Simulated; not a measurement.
Runs of the program on MnH2O2 (Pyrochroite). The structure is trigonal, space group P-3m1 (No. 164). The conventional cell has a = 3.250 Å, b = 3.250 Å, c = 4.480 Å, α = 90.00°, β = 90.00°, γ = 120.00°. Mn (site symmetry -3m) has 6 O at 2.13 Å as nearest neighbours. O (site symmetry 3m) is surrounded by 1 H at 0.99 Å. H (site symmetry 3m) has 1 O at 0.99 Å as nearest neighbours.

| task | level | cutoff (eV) | basis error allowed | gap on the mesh (eV) | pressure (GPa) | moment (μB) | largest force (eV/Å) |
| --- | --- | --- | --- | --- | --- | --- | --- |
| band structure | PBEsol | 718 | 0.002 eV/atom | - | 6.2 | 5.00 | 0.90 |
| band structure | LDA | 717 | 0.002 eV/atom | - | 1.7 | 5.00 | 0.60 |
| single point | PBEsol | 795 | 0.001 eV/atom | none | 6.2 | 5.00 | 0.90 |
| band structure | r2SCAN | 722 | 0.002 eV/atom | (a) | 7.0 | 5.00 | (b) |

Alike in all rows: potentials or basis all-electron LAPW, scalar-relativistic; spin collinear, ferromagnetic start; cell as given; k mesh 9 × 9 × 6; smearing fermi-dirac 0.05 eV.

**Question.** Fill in the values left out.

**Answer.** (a) 0.94; (b) 1.75.

Caveats: a cell with one magnetic atom can't hold antiferromagnetic order, which such compounds often take; semilocal functionals often make such compounds metallic where correlation or magnetic order opens a gap, which also shifts bond lengths (some runs); forces of over 1 eV/Å show positions far from the minimum, so gaps and moduli don't describe the material at rest (some runs).

A k mesh can miss the band edges.

A gap of «none» marks a metal or a gap under the smearing width.

Not every run made on this cell is shown here.

Wall time of the runs with 5 atoms in the input: LDA band structure, 18 s; PBEsol band structure, 20 s; r2SCAN band structure, 27 s; PBEsol single point, 84 s. They ran on 4 threads of Intel Xeon 6975P-C (Granite Rapids) or Intel Xeon at 2.5 GHz (Skylake/Cascade Lake). Launch command: `dft run input.yaml --threads 4 --pin off --max-ram 14336MiB --backend cpu --events-out ev --progress --plain --runs-dir out`. This isn't a like-for-like benchmark. The hosts were shared with other jobs. The program was a development build.
